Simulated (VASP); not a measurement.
# EuS (Fm-3m) in VASP: notebook, part 2 of 2

VASP 6.6.1. Earlier steps stand in the parts before.

### Step 3. Single point, PBE, collinear spin, ferromagnetic start

File INCAR:

```
ALGO     = Normal         # electronic algorithm
EDIFF    = 1E-7           # SCF threshold, eV
ENCUT    = 520            # plane-wave cutoff, eV
GGA      = PE             # functional
ISIF     = 2              # what is computed and relaxed
ISMEAR   = 0              # smearing method
ISPIN    = 2              # spin polarisation
LASPH    = T              # aspherical terms in the spheres
LCHARG   = F              # write CHGCAR
LMAXMIX  = 6              # l up to which the mixer works
LORBIT   = 11             # projections on sites
LREAL    = F              # projectors in reciprocal space
LWAVE    = F              # write WAVECAR
MAGMOM   = 7 0            # initial moments
NELM     = 150            # most SCF steps
PREC     = Accurate       # precision mode
SIGMA    = 0.011          # smearing width, eV
```

File KPOINTS:

```
k-points
0
Gamma
  8 8 8
```

File POSCAR:

```
EuS
1.0
    0.0000000000      2.9785000000      2.9785000000
    2.9785000000      0.0000000000      2.9785000000
    2.9785000000      2.9785000000      0.0000000000
Eu S
1 1
Direct
    0.0000000000      0.0000000000      0.0000000000
    0.5000000000      0.5000000000      0.5000000000
```

Potentials or basis: VASP PAW PBE potentials, release 64 (Eu, S).

Started as:

```bash
cat potpaw_PBE.64/Eu/POTCAR potpaw_PBE.64/S/POTCAR > POTCAR
mpirun -np 1 vasp_std > vasp.out
```

OUTCAR:

```text
EDIFF = 1E-7
   ENCUT = 520
   GGA = PE
   ISIF = 2
   ISMEAR = 0
   ISPIN = 2
   LASPH = T
   LORBIT = 11
   LREAL = F
   NELM = 150
   PREC = Accurate

 ion  position               nearest neighbor table
   1  0.000  0.000  0.000-   2 2.98   2 2.98   2 2.98   2 2.98   2 2.98   2 2.98
   2  0.500  0.500  0.500-   1 2.98   1 2.98   1 2.98   1 2.98   1 2.98   1 2.98

  LATTYP: Found a face centered cubic cell.
 ALAT       =     5.9570000000

  Lattice vectors:

 A1 = (   0.0000000000,   2.9785000000,   2.9785000000)
 A2 = (   2.9785000000,   0.0000000000,   2.9785000000)
 A3 = (   2.9785000000,   2.9785000000,   0.0000000000)

Analysis of symmetry for initial positions (statically):
=====================================================================
 Subroutine PRICEL returns:
 Original cell was already a primitive cell.

 Routine SETGRP: Setting up the symmetry group for a
 face centered cubic supercell.

 Subroutine GETGRP returns: Found 48 space group operations
 (whereof 48 operations were pure point group operations)
 out of a pool of 48 trial point group operations.

The static configuration has the point symmetry O_h .

Analysis of symmetry for dynamics (positions and initial velocities):
=====================================================================
 Subroutine PRICEL returns:
 Original cell was already a primitive cell.

 Routine SETGRP: Setting up the symmetry group for a
 face centered cubic supercell.

 Subroutine GETGRP returns: Found 48 space group operations
 (whereof 48 operations were pure point group operations)
 out of a pool of 48 trial point group operations.

The dynamic configuration has the point symmetry O_h .

Analysis of structural, dynamic, and magnetic symmetry:
=====================================================================
 Subroutine PRICEL returns:
 Original cell was already a primitive cell.

 Routine SETGRP: Setting up the symmetry group for a
[... 150 lines left out ...]
  ---------------------------------------------------
  free energy    TOTEN  =       -19.89733573 eV

  energy without entropy =      -19.89727777  energy(sigma->0) =      -19.89730675

 E-fermi :   4.2711     XC(G=0):  -9.6349

 val. band max:        4.2392156114   @ k =   0.1250   0.0000   0.0000
 cond. band min:       4.2763360372   @ k =   0.1250   0.1250   0.0000
 fundamental gap:      0.0371204257
 Fermi energy:         4.2710905743

 spin component 1

 k-point     1 :       0.0000    0.0000    0.0000
  band No.  band energies     occupation
      1     -37.2053      1.00000
      2     -15.9204      1.00000
      3     -15.9204      1.00000
      4     -15.9204      1.00000
      5      -9.1821      1.00000
      6       1.5231      1.00000
[... 517 lines left out ...]
     18       8.3117      0.00000
     19       8.7130      0.00000

 [... further k-points ...]

 spin component 2

 k-point     1 :       0.0000    0.0000    0.0000
  band No.  band energies     occupation
      1     -34.1192      1.00000
      2     -13.6604      1.00000
      3     -13.6604      1.00000
      4     -13.6604      1.00000
      5      -9.1776      1.00000
      6       1.6702      1.00000
[... 517 lines left out ...]
     18       9.5377      0.00000
     19       9.8014      0.00000

 [... further k-points ...]

------------------------ aborting loop because EDIFF is reached ----------------------------------------

  FORCE on cell =-STRESS in cart. coord.  units (eV):
  Direction    XX          YY          ZZ          XY          YZ          ZX
  --------------------------------------------------------------------------------------
  -------------------------------------------------------------------------------------
  Total       -0.9143203     -0.9143203     -0.9143203      0.0000000      0.0000000     -0.0000000
  in kB      -27.7195473    -27.7195473    -27.7195473      0.0000000      0.0000000     -0.0000000
  external PRESSURE =     -27.7195473 kB  Pullay stress =       0.0000000 kB

 VOLUME and BASIS-vectors are now :
 -----------------------------------------------------------------------------
  energy-cutoff  :      520.00
  volume of cell :       52.85
      direct lattice vectors                 reciprocal lattice vectors
     0.000000000  2.978500000  2.978500000    -0.167869733  0.167869733  0.167869733
     2.978500000  0.000000000  2.978500000     0.167869733 -0.167869733  0.167869733
     2.978500000  2.978500000  0.000000000     0.167869733  0.167869733 -0.167869733

 POSITION                                       TOTAL-FORCE (eV/Angst)
 -----------------------------------------------------------------------------------
      0.00000      0.00000      0.00000         0.000000     -0.000000     -0.000000
      2.97850      2.97850      2.97850         0.000000      0.000000      0.000000
 -----------------------------------------------------------------------------------
    total drift:                                0.000000     -0.000000     -0.000000

  FREE ENERGIE OF THE ION-ELECTRON SYSTEM (eV)
  ---------------------------------------------------
  free  energy   TOTEN  =       -19.8973357310 eV

  energy  without entropy=      -19.8972777747  energy(sigma->0) =      -19.89730675

 total charge

# of ion       s       p       d       f       tot
--------------------------------------------------
    1        2.027   5.757   0.304   6.658  14.747
    2        1.316   2.430   0.000   0.000   3.746
--------------------------------------------------
tot          3.343   8.188   0.304   6.658  18.493

 magnetization (x)

# of ion       s       p       d       f       tot
--------------------------------------------------
    1       -0.015  -0.114   0.093   6.628   6.592
    2       -0.007  -0.066   0.000   0.000  -0.073
--------------------------------------------------
tot         -0.022  -0.180   0.093   6.628   6.519
```

OSZICAR:

```text
N       E                     dE             d eps       ncg     rms          rms(c)
DAV:   1     0.149413592699E+03    0.14941E+03   -0.89570E+03  2778   0.518E+03
DAV:   2     0.114789793825E+02   -0.13793E+03   -0.12318E+03  2832   0.353E+02
DAV:   3    -0.151168652747E+02   -0.26596E+02   -0.25868E+02  3276   0.154E+02
[... 10 lines left out ...]
DAV:  14    -0.198973059872E+02   -0.13494E-04   -0.40238E-04  3919   0.266E-01    0.197E-01
DAV:  15    -0.198973313846E+02   -0.25397E-04   -0.44050E-05  3815   0.564E-02    0.614E-02
DAV:  16    -0.198973341112E+02   -0.27266E-05   -0.51391E-05  3712   0.112E-01    0.835E-02
DAV:  17    -0.198973353221E+02   -0.12109E-05   -0.27009E-06  3760   0.128E-02    0.499E-02
DAV:  18    -0.198973356852E+02   -0.36311E-06   -0.17031E-06  3504   0.167E-02    0.173E-02
DAV:  19    -0.198973357310E+02   -0.45799E-07   -0.47092E-07  3112   0.834E-03
   1 F= -.19897336E+02 E0= -.19897307E+02  d E =-.579563E-04  mag=     6.9881
```

It took 56 s on 1 thread of AMD EPYC 9R45 (Zen 5), shared host; peak memory 0.21 GiB.

What came out:

| Item | Value |
| --- | --- |
| Free energy | -19.8973 eV |
| Pressure | -2.8 GPa |
| Band gap on the k mesh | none (metal or under the smearing width) |
| Net moment | 6.99 μB per cell |
| Site moments | Eu +6.59; S -0.07 μB |
| Valence electrons inside the program's atomic spheres | Eu 14.75; S 3.75 |

Caveat: spin-orbit coupling is left out, which moves the levels of the heavy elements; a cell with one magnetic atom can't hold antiferromagnetic order, which such compounds often take; without U or exact exchange the f levels are misplaced, which can close gaps and shift moments and volumes. The state reached can hang on the start; a lower one may exist.

### Step 4. Relaxation of cell and atoms, RPBE, collinear spin, ferromagnetic start

File INCAR:

```
ALGO     = Normal         # electronic algorithm
EDIFF    = 1E-6           # SCF threshold, eV
EDIFFG   = -0.02          # ionic threshold
ENCUT    = 600            # plane-wave cutoff, eV
GGA      = RP             # functional
IBRION   = 2              # ionic algorithm
ISIF     = 3              # what is computed and relaxed
ISMEAR   = -1             # smearing method
ISPIN    = 2              # spin polarisation
LASPH    = T              # aspherical terms in the spheres
LCHARG   = F              # write CHGCAR
LMAXMIX  = 6              # l up to which the mixer works
LORBIT   = 11             # projections on sites
LREAL    = F              # projectors in reciprocal space
LWAVE    = F              # write WAVECAR
MAGMOM   = 7 0            # initial moments
NELM     = 120            # most SCF steps
NSW      = 40             # ionic steps
PREC     = Accurate       # precision mode
SIGMA    = 0.05           # smearing width, eV
```

KPOINTS is that of step 3.

POSCAR is that of step 3.

Started as:

```bash
cat potpaw_PBE.64/Eu/POTCAR potpaw_PBE.64/S/POTCAR > POTCAR
mpirun -np 1 vasp_std > vasp.out
```

It took 2.6 min on 1 thread of AMD EPYC 9R45 (Zen 5), shared host; peak memory 0.26 GiB.

Results (log left out):

```
Free energy                                           : -19.3615 eV
Relaxed volume                                        : 26.13 Å³/atom
Relaxed cell                                          : a = 4.197 Å, b = 4.197 Å, c = 4.197 Å, α = 60.00°, β = 60.00°, γ = 60.00°
Space group after relaxing (to 0.05 Å)                : Fm-3m (No. 225)
Energy gained by relaxing                             : 0.5 meV/atom
Ionic steps                                           : 2
Pressure after relaxing                               : 0.0 GPa
Band gap on the k mesh                                : none (metal or under the smearing width)
Net moment                                            : 6.99 μB per cell
Site moments                                          : Eu +6.59; S -0.08 μB
Valence electrons inside the program's atomic spheres : Eu 14.78; S 3.77
```

Step by step:
```
step  energy change (eV)  largest force (eV/Å)  pressure (GPa)  volume (Å³)
   1              0.0000                0.0000           -0.47        52.85
   2             -0.0009                0.0000            0.00        52.26
```

Final structure:
```xyz
2
Lattice="0.0000 2.9675 2.9675 2.9675 0.0000 2.9675 2.9675 2.9675 0.0000" Properties=species:S:1:pos:R:3 pbc="T T T"
Eu    2.9675    0.0000    2.9675
S     2.9675    2.9675    2.9675
```

Levels at points of the mesh, in eV from the Fermi level:
Spin up:
| k point | band 13 | band 14 | band 15 | band 16 | band 17 | band 18 |
| --- | --- | --- | --- | --- | --- | --- |
| (0.00, 0.00, 0.00) | 0.03 | 0.03 | 0.03 | 0.89 | 1.06 | 1.06 |
| (0.50, 0.00, 0.00) | -0.33 | -0.30 | -0.28 | 2.94 | 3.24 | 3.67 |
| (0.50, 0.50, 0.00) | -0.35 | -0.31 | -0.12 | -0.12 | 3.07 | 3.31 |
Spin down:
```tsv
k point	band 6	band 7	band 8	band 9	band 10	band 11
(0.00, 0.00, 0.00)	-2.70	-2.70	-2.70	1.65	1.89	1.89
(0.50, 0.00, 0.00)	-5.18	-3.83	-3.83	2.96	4.13	4.14
(0.50, 0.50, 0.00)	-3.81	-3.05	-3.05	-0.09	3.94	4.09
```

Caveat: the PAW data sets were made with another functional, which shifts forces and pressure a little; spin-orbit coupling is left out, which moves the levels of the heavy elements; a cell with one magnetic atom can't hold antiferromagnetic order, which such compounds often take; without U or exact exchange the f levels are misplaced, which can close gaps and shift moments and volumes.

### Step 5. Relaxation of cell and atoms, revPBE, collinear spin, ferromagnetic start

File INCAR:

```
PREC = Accurate ; ENCUT = 600
EDIFF = 1E-6 ; ISMEAR = -1
SIGMA = 0.05 ; LREAL = False
LASPH = True ; NELM = 120
ALGO = Fast ; ISIF = 3
LWAVE = False ; LCHARG = False
ISPIN = 2 ; MAGMOM = 7 0
LORBIT = 11 ; LMAXMIX = 6
GGA = RE ; IBRION = 2
NSW = 40 ; EDIFFG = -0.02
```

File KPOINTS:

```
Automatic mesh
0
Gamma
  8 8 8
```

POSCAR is that of step 4.

Started as:

```bash
cat potpaw_PBE.64/Eu/POTCAR potpaw_PBE.64/S/POTCAR > POTCAR
mpirun -np 1 vasp_std > vasp.out
```

Wall time 6.1 min (1 thread of AMD EPYC 9R45 (Zen 5), shared host); peak memory 0.27 GiB.

Results (log left out):

- Free energy: -19.4182 eV
- Relaxed volume: 25.75 Å³/atom
- Relaxed cell: a = 4.176 Å, b = 4.176 Å, c = 4.176 Å, α = 60.00°, β = 60.00°, γ = 60.00°
- Space group after relaxing (to 0.05 Å): Fm-3m (No. 225)
- Energy gained by relaxing: 2.2 meV/atom
- Ionic steps: 2
- Pressure after relaxing: 0.1 GPa
- Band gap on the k mesh: none (metal or under the smearing width)
- Net moment: 6.98 μB per cell
- Site moments: Eu +6.58; S -0.08 μB
- Valence electrons inside the program's atomic spheres: Eu 14.77; S 3.77

The path:
```csv
step,energy change (eV),largest force (eV/Å),pressure (GPa),volume (Å³)
1,0.0000,0.0000,-1.08,52.85
2,-0.0044,0.0000,0.12,51.49
```

Final structure:
```
Eu S
1.0
     0.00000    2.95282    2.95282
     2.95282    0.00000    2.95282
     2.95282    2.95282    0.00000
Eu S
1 1
Direct
  0.00000 0.00000 0.00000
  0.50000 0.50000 0.50000
```

Levels at points of the mesh, in eV from the Fermi level:
Spin up:
```
           k point  band 11  band 12  band 13  band 14  band 15  band 16  band 17  band 18  band 19
(0.00, 0.00, 0.00)    -0.29    -0.29     0.05     0.05     0.05     0.96     1.04     1.04     1.05
(0.50, 0.00, 0.00)    -0.42    -0.33    -0.33    -0.30    -0.28     2.99    29.57    30.38    34.19
(0.50, 0.50, 0.00)    -0.37    -0.35    -0.35    -0.31    -0.11    -0.11    28.27    29.03    31.64
```
Spin down:
```tsv
k point	band 4	band 5	band 6	band 7	band 8	band 9	band 10	band 11	band 12	band 13
(0.00, 0.00, 0.00)	-17.98	-13.59	-2.69	-2.69	-2.69	1.69	1.86	1.86	1.86	2.71
(0.50, 0.00, 0.00)	-18.01	-12.57	-5.23	-3.85	-3.85	2.94	4.11	4.11	4.16	4.44
(0.50, 0.50, 0.00)	-18.11	-13.24	-3.80	-3.03	-3.03	-0.15	3.96	4.15	4.28	4.37
```

Caveat: the PAW data sets were made with another functional, which shifts forces and pressure a little; spin-orbit coupling is left out, which moves the levels of the heavy elements; a cell with one magnetic atom can't hold antiferromagnetic order, which such compounds often take; without U or exact exchange the f levels are misplaced, which can close gaps and shift moments and volumes. The state reached can hang on the start; a lower one may exist.

### Step 6. Relaxation of cell and atoms, BLYP, collinear spin, ferromagnetic start

File INCAR:

```
SYSTEM = EuS
PREC = Accurate
ENCUT = 600
EDIFF = 1E-6
ISMEAR = -1
SIGMA = 0.05
LREAL = .False.
LASPH = .True.
NELM = 100
ALGO = Normal
ISIF = 3
LWAVE = .False.
LCHARG = .False.
ISPIN = 2
MAGMOM = 7 0
LORBIT = 11
LMAXMIX = 6
GGA = B5
ALDAX = 1.0
AGGAX = 1.0
AGGAC = 1.0
ALDAC = 0.0
IBRION = 2
NSW = 60
EDIFFG = -0.02
```

File KPOINTS:

```
Automatic mesh
0
Gamma
  8 8 8
  0 0 0
```

POSCAR is that of step 5.

Potentials or basis: VASP PAW PBE potentials, release 64 (Eu, S).

Started as:

```bash
cat potpaw_PBE.64/Eu/POTCAR potpaw_PBE.64/S/POTCAR > POTCAR
mpirun -np 1 vasp_std > vasp.out
```

Wall time 2.6 min (1 thread of AMD EPYC 9R45 (Zen 5), shared host); peak memory 0.26 GiB.

It converged, with:

* Free energy: -18.5932 eV
* Relaxed volume: 26.77 Å³/atom
* Relaxed cell: a = 4.230 Å, b = 4.230 Å, c = 4.230 Å, α = 60.00°, β = 60.00°, γ = 60.00°
* Space group after relaxing (to 0.05 Å): Fm-3m (No. 225)
* Energy gained by relaxing: 0.6 meV/atom
* Ionic steps: 2
* Pressure after relaxing: 0.0 GPa
* Band gap on the k mesh: none (metal or under the smearing width)
* Net moment: 6.98 μB per cell
* Site moments: Eu +6.62; S -0.05 μB
* Valence electrons inside the program's atomic spheres: Eu 14.75; S 3.78

Step by step:
```csv
step,energy change (eV),largest force (eV/Å),pressure (GPa),volume (Å³)
1,0.0000,0.0000,0.54,52.85
2,-0.0013,0.0000,-0.01,53.53
```

Final structure:
```yaml
crystal:
  lattice:
    - [0.00000, 2.99128, 2.99128]
    - [2.99128, 0.00000, 2.99128]
    - [2.99128, 2.99128, 0.00000]
  atoms:
    - { symbol: Eu, position: [0.00000, 0.00000, 0.00000] }
    - { symbol: S, position: [0.50000, 0.50000, 0.50000] }
```

Levels at points of the mesh, in eV from the Fermi level:
Spin up:
| k point | band 13 | band 14 | band 15 | band 16 | band 17 | band 18 |
| --- | --- | --- | --- | --- | --- | --- |
| (0.00, 0.00, 0.00) | 0.01 | 0.01 | 0.01 | 0.96 | 1.07 | 1.07 |
| (0.50, 0.00, 0.00) | -0.32 | -0.29 | -0.28 | 3.15 | 3.20 | 3.50 |
| (0.50, 0.50, 0.00) | -0.34 | -0.30 | -0.12 | -0.12 | 2.96 | 3.20 |
Spin down:
| k point | band 6 | band 7 | band 8 | band 9 | band 10 | band 11 |
| --- | --- | --- | --- | --- | --- | --- |
| (0.00, 0.00, 0.00) | -2.71 | -2.71 | -2.71 | 1.37 | 1.69 | 1.69 |
| (0.50, 0.00, 0.00) | -5.15 | -3.81 | -3.81 | 2.86 | 3.84 | 3.93 |
| (0.50, 0.50, 0.00) | -3.79 | -3.05 | -3.05 | -0.19 | 3.75 | 3.76 |

Caveat: the PAW data sets were made with another functional, which shifts forces and pressure a little; spin-orbit coupling is left out, which moves the levels of the heavy elements; a cell with one magnetic atom can't hold antiferromagnetic order, which such compounds often take; without U or exact exchange the f levels are misplaced, which can close gaps and shift moments and volumes. Zero-point motion and thermal expansion aren't in these numbers.

### Step 7. For comparison

An earlier run on the cell as given: functional PBE; potentials or basis VASP PAW PBE potentials, release 64 (Eu, S); cutoff 520 eV; k mesh 8 × 8 × 8; occupations fermi-dirac, width 0.05 eV; collinear spin, ferromagnetic start; starting moments [7.0, 0.0] μB.

* Pressure: -2.8 GPa
* Band gap on the k mesh: none (metal or under the smearing width)
* Net moment: 6.98 μB per cell
* Site moments: Eu +6.59; S -0.07 μB
* Valence electrons inside the program's atomic spheres: Eu 14.74; S 3.75

### Step 8. Summary

```tsv
task	level	cell	cutoff (eV)	smearing	gap on the mesh (eV)	pressure (GPa)	moment (μB)	relaxed volume (Å³/atom)
single point	PBE	as given	520	gaussian 0.014 eV	none	-2.8	6.99	-
single point	PBE	as given	520	gaussian 0.011 eV	none	-2.8	6.99	-
relaxation of cell and atoms	RPBE	relaxed	600	fermi-dirac 0.05 eV	none	0.0	6.99	26.13
relaxation of cell and atoms	revPBE	relaxed	600	fermi-dirac 0.05 eV	none	0.1	6.98	25.75
relaxation of cell and atoms	BLYP	relaxed	600	fermi-dirac 0.05 eV	none	0.0	6.98	26.77
single point	PBE	as given	520	fermi-dirac 0.05 eV	none	-2.8	6.98	-
```

Alike in all rows: potentials or basis VASP PAW PBE potentials, release 64 (Eu, S); spin collinear, ferromagnetic start; k mesh 8 × 8 × 8.

Every run on the cell as given and a fine mesh finds a metal.

Caveats: spin-orbit coupling is left out, which moves the levels of the heavy elements; a cell with one magnetic atom can't hold antiferromagnetic order, which such compounds often take; without U or exact exchange the f levels are misplaced, which can close gaps and shift moments and volumes; the PAW data sets were made with another functional, which shifts forces and pressure a little (some runs).

Total energies depend on the potentials used, so only differences within one code and one set of settings carry meaning.

### Step 9. How close it comes

Step 2. Measured gap of EuS: 1.72 eV (optical; 300 K; powder; “Crystal-field mediated electronic transitions of EuS up to 35 GPa”, 2022, pmc:8786971). This calculation gives 0.00 eV (-1.72 eV). So large a miss can be the level of theory's own, or it may mean another phase, state or a wrong row. Spin-orbit coupling on Eu is left out. The value is that of PBE on a finite k mesh, which can miss the band edges, without temperature or zero-point motion. Semilocal functionals fall short of measured gaps as a rule. The run's magnetic order (collinear spin, ferromagnetic start) needn't be the measured crystal's.

Step 3. A measured gap of EuS is 1.72 eV (optical; 300 K; powder; “Crystal-field mediated electronic transitions of EuS up to 35 GPa”, 2022, pmc:8786971); the calculated 0.00 eV misses it by -1.72 eV. So large a miss can be the level of theory's own, or it may mean another phase, state or a wrong row. Spin-orbit coupling on Eu is left out. The value is that of PBE on a finite k mesh, which can miss the band edges, without temperature or zero-point motion. Semilocal functionals fall short of measured gaps as a rule. The run's magnetic order (collinear spin, ferromagnetic start) needn't be the measured crystal's.
